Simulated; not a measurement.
# EuGe3Ir (I4mm): relaxation of cell and atoms with LDA

Aim: the relaxation of cell and atoms of EuGe3Ir with LDA.

Everything below comes from runs of the program. Logs are shortened: lines on timing, memory, paths and dates and some standing lists are left out, and cuts for length are marked.

## 1. Starting point

The structure is tetragonal, space group I4mm (No. 107). Conventional cell: a = 4.472 Å, b = 4.472 Å, c = 10.135 Å, α = 90.00°, β = 90.00°, γ = 90.00°. Around Ir (site symmetry 4mm) lie 5 Ge at 2.40 to 2.47 Å. Eu (site symmetry 4mm) is surrounded by 12 Ge at 3.28 to 3.42 Å and 5 Ir at 3.52 Å. Ge (site symmetry 4mm) has 1 Ir at 2.40 Å as nearest neighbours. Around Ge (site symmetry 2mm) lie 2 Ir at 2.47 Å and 2 Ge at 2.77 Å.

The cell is a database's computed one.

## 2. Relaxation of cell and atoms, LDA, collinear spin, ferromagnetic start

Input file input.yaml:

```yaml
crystal:
  lattice:
    - [-2.236154, 2.236154, 5.067373]
    - [2.236154, -2.236154, 5.067373]
    - [2.236154, 2.236154, -5.067373]
  atoms:
    - { symbol: Ir, position: [0.347716, 0.347716, 0.0], spin: 0.6 }
    - { symbol: Eu, position: [0.000351, 0.000351, 0.0], spin: 7.0 }
    - { symbol: Ge, position: [0.584381, 0.584381, 0.0] }
    - { symbol: Ge, position: [0.745076, 0.245076, 0.5] }
    - { symbol: Ge, position: [0.245076, 0.745076, 0.5] }
hamiltonian:
  xc: lda
  pseudopotentials: { kind: paw }
magnetization:
  spin_polarized: true
kpoints:
  mp_grid: { grid: [8, 8, 8] }
scf:
  occupations: { method: fermi_dirac, width: 0.05 }
output:
  forces: true
  stress: true
relax:
  f_tol: 0.01
  max_steps: 40
  cell: { stress_tol: 0.05 }
```

Potentials or basis: built-in PAW.

Started as:

```sh
$ dft run input.yaml --threads 2 --pin off --max-ram 5632MiB --backend cpu --events-out ev --progress --plain --runs-dir out
```

Output:

```text
Warning: RAYON_NUM_THREADS=2 ignored (pool sized by the plan → 2); use --threads N
Engine: dft, x86_64-unknown-linux-gnu
Pseudopotentials: kind: paw
Pseudopotential: Ir, paw, valence charge 17, recommended cutoff 420 eV (normal), Ir.paw
Pseudopotential: Eu, paw, valence charge 17, recommended cutoff 420 eV (normal), Eu.paw
Pseudopotential: Ge, paw, valence charge 14, recommended cutoff 420 eV (normal), Ge.paw
Functional definition: SPW92
  exchange = slater_x
  correlation = pw_c
Crystal: 5 atoms, lattice volume = 101.355 Å³
Basis set: ecut = 420 eV, 1985 PW (Γ)
Bands: 51, of which v1, the nominal top of the filled ones, is band 38 counted from 1 (37 counted from 0)
Symmetry: 8 space group operations
Space group: I4mm (ITA 107), of the structure as read, at distance tolerance 4.7e-5 Å
Magnetic group: BNS 107.227 (UNI 887), of the structure as read, at distance tolerance 4.7e-5 Å
k-points: 59 of 512 (time reversal used)
Non-local potential: Ir, projectors of the file, l = 0: 3, l = 1: 2, l = 2: 2, l = 3: 1
Non-local potential: Eu, projectors of the file, l = 0: 3, l = 1: 2, l = 2: 2, l = 3: 3
Non-local potential: Ge, projectors of the file, l = 0: 2, l = 1: 2, l = 2: 3, l = 3: 1
PAW form: soft (Blöchl's): semilocal exchange-correlation on the pseudo side does not see the compensation charge
PAW frozen core: Ir, regenerated for the run's functional, and the local potential with it (the file was generated under x = pbe(κ = 0.804, μ = 0.2195149727645171), c = pbe(β = 0.06672455060314922))
PAW frozen core: Eu, regenerated for the run's functional, and the local potential with it (the file was generated under x = pbe(κ = 0.804, μ = 0.2195149727645171), c = pbe(β = 0.06672455060314922))
PAW frozen core: Ge, regenerated for the run's functional, and the local potential with it (the file was generated under x = pbe(κ = 0.804, μ = 0.2195149727645171), c = pbe(β = 0.06672455060314922))
PAW one-centre angular grid: Ir, 590 points (default); XC on 64 Gauss nodes
PAW one-centre angular grid: Eu, 590 points (default); XC on 64 Gauss nodes
PAW one-centre angular grid: Ge, 590 points (default); XC on 64 Gauss nodes
Initial density: superposition of atomic densities (chi_scale 0.1, normalization cell)
Starting moments: Σ|m| = 7.6 μB on 2 of 5 sites
Initial wavefunctions: pseudopotential atomic-orbital guess
Functional: x = slater, c = lda
iter 1 solved again at ethr=1.26e-3 eV; its pass at ethr=3.10e-3 eV (dr2=9.60e-1 eV) is discarded
SCF iter   1: F=—  HF=-32878.399425 eV  |F-HF|=—  |Δ(HF+E_count)|=         —  Δρ=2.79e-2 (↑2.79e-2 ↓1.94e-2)  dr2=9.73e-1  dr2_m=3.24e-1  M=6.714 μB ∫|m|=6.878 μB  β_m=0.30  ethr=1.26e-3  ⟨swp⟩=1.2  Hψ=27242  notcnv=0
Mixer restart at iter 1: flushing history
preconditioner: auto → Kerker (q_TF=auto, 2.600 Å⁻¹)  [metal: Δε(μ)=0.016 eV  Ē_g=17.870 eV  σ=0.050 eV  W_gap=0.08  n_scr=32 (ndim 8)  ℏωp=30.0 eV  f_vac=0.000  D(μ)=5.56/eV (n_scr^D=44)]
spin=Collinear: Kerker preconditioning applied to the charge; magnetization (m = ρ↑ − ρ↓) channel mixes plain (no charge-response kernel on spin).
SCF iter   2: F=—  HF=-32878.700618 eV  |F-HF|=—  |Δ(HF+E_count)|=   3.01e-1  Δρ=1.88e-2 (↑1.88e-2 ↓1.53e-2)  dr2=7.38e-1  dr2_m=1.54e-1  M=6.684 μB ∫|m|=6.834 μB  β_m=0.58  ethr=1.26e-3  ⟨swp⟩=2.3  Hψ=8124  notcnv=0
SCF iter   3: F=—  HF=-32879.247844 eV  |F-HF|=—  |Δ(HF+E_count)|=   5.47e-1  Δρ=1.03e-2 (↑1.03e-2 ↓6.73e-3)  dr2=3.06e-1  dr2_m=3.23e-2  M=6.677 μB ∫|m|=6.799 μB  β_m=0.74  ethr=9.71e-4  ⟨swp⟩=2.8  Hψ=9620  notcnv=0  defer=113
SCF iter   4: F=—  HF=-32879.288727 eV  |F-HF|=—  |Δ(HF+E_count)|=   4.09e-2  Δρ=3.46e-3 (↑3.46e-3 ↓3.05e-3)  dr2=4.63e-2  dr2_m=1.76e-3  M=6.703 μB ∫|m|=6.861 μB  β_m=0.75  ethr=4.02e-4  ⟨swp⟩=3.5  Hψ=12890  notcnv=0  defer=369
SCF iter   5: F=—  HF=-32879.365734 eV  |F-HF|=—  |Δ(HF+E_count)|=         —  Δρ=4.17e-3 (↑4.17e-3 ↓1.29e-3)  dr2=4.33e-2  dr2_m=2.51e-3  M=6.728 μB ∫|m|=6.888 μB  β_m=0.75  ethr=6.09e-5  ⟨swp⟩=2.0  Hψ=11522  notcnv=0  defer=383
Mixer restart at iter 5: flushing history
SCF iter   6: F=—  HF=-32879.391697 eV  |F-HF|=—  |Δ(HF+E_count)|=   2.60e-2  Δρ=1.21e-3 (↑1.21e-3 ↓8.60e-4)  dr2=9.78e-3  dr2_m=1.12e-4  M=6.735 μB ∫|m|=6.896 μB  β_m=0.79  ethr=5.70e-5  ⟨swp⟩=2.8  Hψ=11489  notcnv=0  defer=384
SCF iter   7: F=—  HF=-32879.390331 eV  |F-HF|=—  |Δ(HF+E_count)|=   1.37e-3  Δρ=2.02e-3 (↑2.02e-3 ↓5.34e-4)  dr2=1.07e-2  dr2_m=6.87e-4  M=6.749 μB ∫|m|=6.910 μB  β_m=0.74  ethr=1.29e-5  ⟨swp⟩=2.0  Hψ=8312  notcnv=0  defer=379
SCF iter   8: F=—  HF=-32879.389158 eV  |F-HF|=—  |Δ(HF+E_count)|=   1.17e-3  Δρ=4.19e-4 (↑4.19e-4 ↓3.84e-4)  dr2=1.10e-3  dr2_m=5.34e-6  M=6.755 μB ∫|m|=6.913 μB  β_m=0.87  ethr=1.29e-5  ⟨swp⟩=2.1  Hψ=11204  notcnv=0  defer=382
SCF iter   9: F=—  HF=-32879.389849 eV  |F-HF|=—  |Δ(HF+E_count)|=   6.91e-4  Δρ=1.79e-4 (↑1.79e-4 ↓1.23e-4)  dr2=6.68e-5  dr2_m=5.14e-6  M=6.750 μB ∫|m|=6.908 μB  β_m=0.93  ethr=1.45e-6  ⟨swp⟩=2.0  Hψ=11627  notcnv=0  defer=381
SCF iter  10: F=—  HF=-32879.389917 eV  |F-HF|=—  |Δ(HF+E_count)|=   6.86e-5  Δρ=1.67e-4 (↑1.67e-4 ↓5.30e-5)  dr2=3.14e-5  dr2_m=5.36e-6  M=6.748 μB ∫|m|=6.906 μB  β_m=0.96  ethr=8.79e-8  ⟨swp⟩=2.0  Hψ=10463  notcnv=0  defer=380
[... 67 lines left out ...]
SCF iter   4: F=—  HF=-32879.576049 eV  |F-HF|=—  |Δ(HF+E_count)|=   2.25e-7  Δρ=6.78e-6 (↑6.33e-6 ↓6.78e-6)  dr2=2.40e-7  dr2_m=2.70e-9  M=6.707 μB ∫|m|=6.873 μB  β_m=0.73  ethr=4.28e-10  ⟨swp⟩=2.0  Hψ=10010  notcnv=0
SCF iter   5: F=—  HF=-32879.576050 eV  |F-HF|=—  |Δ(HF+E_count)|=   3.61e-7  Δρ=9.38e-6 (↑9.38e-6 ↓4.20e-6)  dr2=1.85e-7  dr2_m=1.69e-8  M=6.707 μB ∫|m|=6.873 μB  β_m=0.74  ethr=3.16e-10  ⟨swp⟩=2.0  Hψ=10308  notcnv=0
SCF iter   6: F=—  HF=-32879.576050 eV  |F-HF|=—  |Δ(HF+E_count)|=   1.50e-7  Δρ=4.33e-6 (↑4.33e-6 ↓2.61e-6)  dr2=8.98e-8  dr2_m=2.02e-9  M=6.707 μB ∫|m|=6.873 μB  β_m=0.87  ethr=2.44e-10  ⟨swp⟩=2.4  Hψ=9135  notcnv=0
SCF iter   7: F=—  HF=-32879.576050 eV  |F-HF|=—  |Δ(HF+E_count)|=   2.16e-8  Δρ=1.16e-6 (↑1.16e-6 ↓9.36e-7)  dr2=9.07e-9  dr2_m=1.33e-10  M=6.707 μB ∫|m|=6.873 μB  β_m=0.94  ethr=1.18e-10  ⟨swp⟩=2.0  Hψ=10076  notcnv=0
SCF iter   8: F=—  HF=-32879.576050 eV  |F-HF|=—  |Δ(HF+E_count)|=   6.96e-9  Δρ=3.17e-7 (↑3.17e-7 ↓2.68e-7)  dr2=4.00e-10  dr2_m=4.19e-12  M=6.707 μB ∫|m|=6.873 μB  β_m=0.97  ethr=1.19e-11  ⟨swp⟩=2.3  Hψ=8496  notcnv=0
SCF iter   9: F=—  HF=-32879.576050 eV  |F-HF|=—  |Δ(HF+E_count)|=  6.91e-10  Δρ=1.45e-7 (↑1.45e-7 ↓1.17e-7)  dr2=4.76e-11  dr2_m=1.55e-12  M=6.707 μB ∫|m|=6.873 μB  β_m=0.83  ethr=1.00e-12  ⟨swp⟩=2.0  Hψ=10327  notcnv=0
SCF iter  10: F=—  HF=-32879.576050 eV  |F-HF|=—  |Δ(HF+E_count)|=  3.64e-11  Δρ=8.33e-8 (↑8.33e-8 ↓5.44e-8)  dr2=1.53e-11  dr2_m=6.80e-13  M=6.707 μB ∫|m|=6.873 μB  β_m=0.79  ethr=1.00e-12  ⟨swp⟩=2.0  Hψ=7056  notcnv=0
SCF iter  11: F=—  HF=-32879.576050 eV  |F-HF|=—  |Δ(HF+E_count)|=    0.00e0  Δρ=2.64e-8 (↑2.64e-8 ↓1.42e-8)  dr2=2.18e-12  dr2_m=7.18e-14  M=6.707 μB ∫|m|=6.873 μB  β_m=0.89  ethr=1.00e-12  ⟨swp⟩=1.0  Hψ=6018  notcnv=0
SCF iter  12: F=-32879.576050 eV  HF=-32879.576050 eV  |F-HF|=3.64e-11  |Δ(HF+E_count)|=  7.28e-12  Δρ=1.55e-7 (↑1.55e-7 ↓3.38e-8)  dr2=3.63e-11  dr2_m=4.90e-12  M=6.707 μB ∫|m|=6.873 μB  ethr=1.00e-12  ⟨swp⟩=2.1  Hψ=16496  notcnv=0
SCF 5 converged in 12 iterations: F = -32879.576050 eV  dr2 = 3.63e-11
relax step   5: F+E_penalty+E_count = -32879.57604996 eV  Δ(F+E_penalty+E_count) = +2.849e-3 eV  max|allowed force component| = 7.358e-3 eV/Å  Δτ_max = 0.0000 Å  P = -0.032 GPa  Ω = 93.853 Å³  stress off target by 3.62e-2 GPa  SCF on the basis re-selected at this cell (its energy is not comparable with the rows above)  (12 SCF iters)
basis re-selected at this cell: Δ(F+E_penalty+E_count) = +2.849e-3 eV, ΔP = +0.008 GPa vs the last step (what re-selecting the basis moved, of the pressure what is left beyond the Pulay correction that the steps carried, after the strain that the cell walked since its last selection, with what the two solves' SCF thresholds leave and, on support functions, any second-order correction that the steps lacked; it is no measure of the basis error at this ecutwfc). This SCF's stress stands 3.62e-2 GPa from its target on what of the cell is left free (relax.cell.stress_tol is 5.00e-2 GPa) and its largest allowed force component is 7.36e-3 eV/Å (relax.f_tol is 1.00e-2 eV/Å): within both
SCF converged after 12 iterations
Magnetization: 6.7069 μB (41.3534 up, 34.6466 down)
Absolute magnetization: 6.8712 μB (∫|ρ↑−ρ↓|, with the PAW one-centre terms)
Spin contamination: 0.1252 ħ² per cell (⟨S²⟩ above its minimum at these occupations)
Per-site moments (μB) at R_I (Å): [(-0.027416621768234655, 0.9706190602689171), (6.642263376388263, 1.3138417400386762), (-0.00799514524192882, 0.9706190602689171), (-0.010441418408028424, 0.9967141395306022), (-0.01044141840802851, 0.9967141395306022)]
Free energy (F): -32879.576050 eV
Harris-Foulkes:  -32879.576050 eV  (|F-HF|=3.64e-11)
Internal energy: -32879.549897 eV  (E = F + TS)
E sigma→0 (E₀):  -32879.562974 eV
Entropy (-TS):   -0.026153 eV (-5.231 meV/atom)
Fermi energy:    14.381832 eV
--- Per-component energies (eV) ---
  E_band       = -420.796747
  E_kinetic    = 1322.949965
  E_local      = -9678.812492  (includes V_loc(G=0)·N_el)
  E_nonlocal   = 1814.123997
  E_hartree    = 4117.348013
  E_xc         = -674.909424
  E_vxc        = -707.000110  (∫ρ·V_xc dr)
  E_paw        = -20959.936395  (= ΣΔE_a)
  E_vpaw       = -1406.754974  (= ΣTr[D̂ρ^β])
  E_aug_tail   = 0.000870  (compensation charges beyond the density's cutoff)
  E_ewald      = -8827.585902
  E_core_change = 7.271469  (= ΣΔE_core)
  E_smearing   = -0.026153  (= −TS)
  E_closure    = -0.000000  (closes the sum)
  Σ components = -32879.576050   (vs F -32879.576050, Δ=0.00e0)
--- Forces (eV/Å), atoms counted from 1 ---
  atom   1  Ir    -0.00000000    -0.00000000    -0.00735816
  atom   2  Eu     0.00000000     0.00000000     0.00160413
  atom   3  Ge     0.00000000     0.00000000    -0.00174035
  atom   4  Ge     0.00000000     0.00000000     0.00374681
  atom   5  Ge    -0.00000000    -0.00000000     0.00374681
  max |Σ_I F_I| component: 7.61e-7 eV/Å
--- Stress (GPa, compression-positive) ---
       -0.036203      -0.000000      -0.000000
       -0.000000      -0.036203       0.000000
       -0.000000      -0.000000      -0.022663
  P = ⅓ Tr σ = -0.0317 GPa (-0.317 kbar)
--- Relaxed structure (4 steps of the walk, 4 accepted, 1 SCFs on fresh bases) ---
  F+E_penalty+E_count = -32879.57604996 eV   max|allowed force component| = 7.358e-3 eV/Å   (the final SCF, on the basis selected at the relaxed cell)
  cell:  # Å, volume = 93.8533 Å³
    - [-2.17541466902669, 2.17541466902669, 4.957990239021505]
    - [2.17541466902669, -2.17541466902669, 4.957990239021505]
    - [2.17541466902669, 2.17541466902669, -4.957990239021505]
  atoms:
    - { symbol: Ir, position: [0.3486541746378582, 0.3486541746378582, -1.8219403691469178e-33] }
    - { symbol: Eu, position: [0.0027997775587820417, 0.0027997775587820417, -4.3070897630080224e-35] }
    - { symbol: Ge, position: [0.585949509062176, 0.585949509062176, -4.6678715239843845e-34] }
    - { symbol: Ge, position: [0.7425982693705918, 0.24259826937059184, 0.5] }
    - { symbol: Ge, position: [0.24259826937059184, 0.7425982693705918, 0.5] }
```

Wall time 3.2 min (2 threads of Intel Xeon Platinum 8375C at 2.90GHz (Ice Lake), shared host); peak memory 0.78 GiB.

Results:

```
Free energy                            : -32879.5760 eV
Relaxed volume                         : 18.77 Å³/atom
Relaxed cell                           : a = 5.835 Å, b = 5.835 Å, c = 5.835 Å, α = 136.22°, β = 136.22°, γ = 63.64°
Space group after relaxing (to 0.05 Å) : I4mm (No. 107)
Energy gained by relaxing              : 37.2 meV/atom
Ionic steps                            : 5
Pressure after relaxing                : 0.0 GPa
Largest force after relaxing           : 0.007 eV/Å
Net moment                             : 6.71 μB per cell
Absolute moment                        : 6.87 μB per cell
Site moments                           : Ir -0.03; Eu +6.64; Ge -0.01 μB
```

Forces in eV/Å, atoms in the order of the input:
```
Ir   0.000  0.000 -0.007
Eu   0.000  0.000  0.002
Ge   0.000  0.000 -0.002
Ge   0.000  0.000  0.004
Ge   0.000  0.000  0.004
```

Step by step:
```csv
step,energy change (eV),largest force (eV/Å),volume (Å³)
1,0.0000,0.1636,101.36
2,-0.1546,0.0431,90.84
3,-0.1880,0.0233,94.28
4,-0.1889,0.0073,93.85
5,-0.1861,0.0074,93.85
```

Final structure:
```
Ir Eu Ge
1.0
    -2.17541    2.17541    4.95799
     2.17541   -2.17541    4.95799
     2.17541    2.17541   -4.95799
Ir Eu Ge
1 1 3
Direct
  0.34865 0.34865 0.00000
  0.00280 0.00280 0.00000
  0.58595 0.58595 0.00000
  0.74260 0.24260 0.50000
  0.24260 0.74260 0.50000
```

Caveat: the plane-wave basis is chosen anew once the cell has moved, so the energies of steps on either side of that aren't comparable; without U or exact exchange the f levels are misplaced, which can close gaps and shift moments and volumes; the PAW data sets come from PBE, with cores solved anew for the run's functional, which leaves a small shift of forces and pressure.
